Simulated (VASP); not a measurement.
# HgTe (Fm-3m) in VASP: further runs, part 2 of 2

VASP 6.6.1. Earlier steps stand in the parts before.

### 4 Relaxation of the atoms, BLYP (atoms moved at random, drawn with an rms of 0.15 Å)

File run.py:

```python
from ase.calculators.vasp import Vasp
from ase.io import read
from ase.optimize import BFGS

atoms = read('HgTe.cif', primitive_cell=True, subtrans_included=False)
calc = Vasp(
    directory='calc',
    xc='blyp',
    pp='PBE',
    setups='recommended',
    prec='Accurate',
    encut=520,
    ediff=1e-06,
    ismear=0,
    sigma=0.05,
    lreal=False,
    lasph=True,
    nelm=80,
    algo='Normal',
    isif=2,
    lwave=False,
    lcharg=False,
    kpts=[7, 7, 7],
    gamma=True,
)
atoms.calc = calc
opt = BFGS(atoms, trajectory='relax.traj')
converged = opt.run(fmax=0.01, steps=40)
print('converged:', converged)

print('energy (eV):', atoms.get_potential_energy())
print('free energy (eV):', atoms.get_potential_energy(force_consistent=True))
print('forces (eV/A):')
print(atoms.get_forces())
print('stress (eV/A^3, Voigt):', atoms.get_stress())
print('Fermi level (eV):', calc.get_fermi_level())
print('cell (A, degrees):', atoms.cell.cellpar())
print('volume (A^3):', atoms.get_volume())
print('scaled positions:')
print(atoms.get_scaled_positions())
```

File HgTe.cif:

```cif
data_HgTe
_cell_length_a 4.49719913
_cell_length_b 4.49719913
_cell_length_c 4.49719913
_cell_angle_alpha 60.00000000
_cell_angle_beta 60.00000000
_cell_angle_gamma 60.00000000
_space_group_name_H-M_alt 'P1'
_space_group_name_Hall 'P 1'
_space_group_IT_number 1
loop_
_space_group_symop_operation_xyz
'x,y,z'
loop_
_atom_site_label
_atom_site_type_symbol
_atom_site_symmetry_multiplicity
_atom_site_Wyckoff_symbol
_atom_site_fract_x
_atom_site_fract_y
_atom_site_fract_z
_atom_site_occupancy
Hg1 Hg 1 a 0.9901710000 0.9828240000 0.9910240000 1
Te1 Te 1 a 0.5293860000 0.4834270000 0.4892540000 1
```

Potentials or basis: VASP PAW PBE potentials, release 64 (Hg, Te).

On the command line:

```
> python run.py
```

Run time: 11 min. Hardware: 1 thread of AMD EPYC 7R43 (Zen 3), shared host; peak memory 0.29 GiB.

Results (log left out):

| Property | Result |
| --- | --- |
| Free energy | -2.2713 eV |
| Energy gained by relaxing | 7.7 meV/atom |
| Ionic steps | 3 |
| Pressure after relaxing | 0.0 GPa |
| Largest force after relaxing | 0.009 eV/Å |
| Band gap on the k mesh | none (metal or under the smearing width) |

Forces in eV/Å, atoms in the order of the input:
```
Hg   0.009 -0.001  0.001
Te  -0.009  0.001 -0.001
```

The path:
```csv
step,energy change (eV),largest force (eV/Å),pressure (GPa)
1,0.0000,0.1793,0.28
2,-0.0009,0.1737,0.26
3,-0.0154,0.0090,-0.05
```

Final structure:
```cif
data_structure
_symmetry_space_group_name_H-M 'P 1'
_symmetry_Int_Tables_number 1
_cell_length_a 4.4972
_cell_length_b 4.4972
_cell_length_c 4.4972
_cell_angle_alpha 60.000
_cell_angle_beta 60.000
_cell_angle_gamma 60.000
_cell_volume 64.31
loop_
_atom_site_label
_atom_site_type_symbol
_atom_site_fract_x
_atom_site_fract_y
_atom_site_fract_z
_atom_site_occupancy
Hg1 Hg 0.00873 0.98329 0.99007 1
Te1 Te 0.51083 0.48296 0.49021 1
```

Levels at points of the mesh, in eV from the Fermi level:
| k point | band 6 | band 7 | band 8 | band 9 | band 10 | band 11 | band 12 | band 13 |
| --- | --- | --- | --- | --- | --- | --- | --- | --- |
| (0.00, 0.00, 0.00) | -6.28 | -1.46 | -0.57 | -0.57 | -0.57 | 7.41 | 7.41 | 7.41 |

Caveat: the PAW data sets were made with another functional, which shifts forces and pressure a little. Spin-orbit coupling is left out, which matters for the levels of Hg, Te.

### 5 Atomic charges, PBE+D3(BJ) (volume scaled by 1.04)

File INCAR:

```
PREC = Accurate ; ENCUT = 520
EDIFF = 1E-6 ; ISMEAR = -1
SIGMA = 0.1 ; LREAL = F
LASPH = T ; NELM = 60
ALGO = Normal ; ISIF = 2
LWAVE = F ; LCHARG = T
GGA = PE ; IVDW = 12
LORBIT = 11 ; LELF = T
LVHAR = T
```

File KPOINTS:

```
Automatic mesh
0
Gamma
  7 7 7
```

File POSCAR:

```
HgTe
1.0
    0.0000000000      3.2218469041      3.2218469041
    3.2218469041      0.0000000000      3.2218469041
    3.2218469041      3.2218469041      0.0000000000
Hg Te
1 1
Direct
    0.0000000000      0.0000000000      0.0000000000
    0.5000000000      0.5000000000      0.5000000000
```

Potentials or basis: VASP PAW PBE potentials, release 54 (Hg, Te).

On the command line:

```
> cat potpaw_PBE.54/Hg/POTCAR potpaw_PBE.54/Te/POTCAR > POTCAR
> mpirun -np 1 vasp_std > vasp.out
```

Wall time 38 s (1 thread of AMD EPYC 7R43 (Zen 3), shared host); peak memory 0.18 GiB.

It converged, with:

- Free energy: -3.9772 eV
- Pressure: -6.3 GPa
- Band gap on the k mesh: none (metal or under the smearing width)
- Valence electrons inside the program's atomic spheres: Hg 10.34; Te 3.26
- Dispersion energy per atom: -0.372 eV

Levels at points of the mesh, in eV from the Fermi level:
```
           k point  band 6  band 7  band 8  band 9  band 10  band 11  band 12  band 13
(0.00, 0.00, 0.00)   -6.13   -1.50   -0.51   -0.51    -0.51     7.36     7.36     7.36
```

Caveat: pairwise dispersion overbinds metals, which lowers pressure and volume.

### 6 For comparison

An earlier run on the cell as given: functional PBE; potentials or basis VASP PAW PBE potentials, release 64 (Hg, Te); cutoff 520 eV; k mesh 7 × 7 × 7; occupations fermi-dirac, width 0.05 eV; no spin polarisation.

* Pressure: -3.7 GPa
* Band gap on the k mesh: none (metal or under the smearing width)

### 7 Summary

| task | level | potentials or basis | cell | k mesh | cutoff (eV) | smearing | optimiser | mesh quality | gap on the mesh (eV) | pressure (GPa) |
| --- | --- | --- | --- | --- | --- | --- | --- | --- | --- | --- |
| single point | TPSS+TS | VASP PAW PBE potentials, release 64 (Hg, Te) | as given | 7 × 7 × 7 | 520 | tetrahedron | - | not flagged | none | -6.4 |
| single point | PBE | VASP PAW PBE potentials, release 64 (Hg_sv_GW, Te_GW) | as given | 3 × 3 × 3 | 400 | gaussian 0.02 eV | - | coarse | none | -3.3 |
| relaxation of the atoms | BLYP | VASP PAW PBE potentials, release 64 (Hg, Te) | atoms relaxed from: atoms moved at random, drawn with an rms of 0.15 Å | 7 × 7 × 7 | 520 | gaussian 0.05 eV | BFGS | not flagged | none | 0.0 |
| atomic charges | PBE+D3(BJ) | VASP PAW PBE potentials, release 54 (Hg, Te) | volume scaled by 1.04 | 7 × 7 × 7 | 520 | fermi-dirac 0.1 eV | - | not flagged | none | -6.3 |
| single point | PBE | VASP PAW PBE potentials, release 64 (Hg, Te) | as given | 7 × 7 × 7 | 520 | fermi-dirac 0.05 eV | - | not flagged | none | -3.7 |

Alike in all rows: no spin polarisation.

Caveats: some runs use coarse meshes; the PAW data sets were made with another functional, which shifts forces and pressure a little (some runs); pairwise dispersion overbinds metals, which lowers pressure and volume (some runs); atom-pairwise D2, TS and ULG terms overbind metals (some runs); tetrahedron occupations give inexact forces and stress in metals (some runs).

Absolute energies hang on the potentials; compare differences alone.
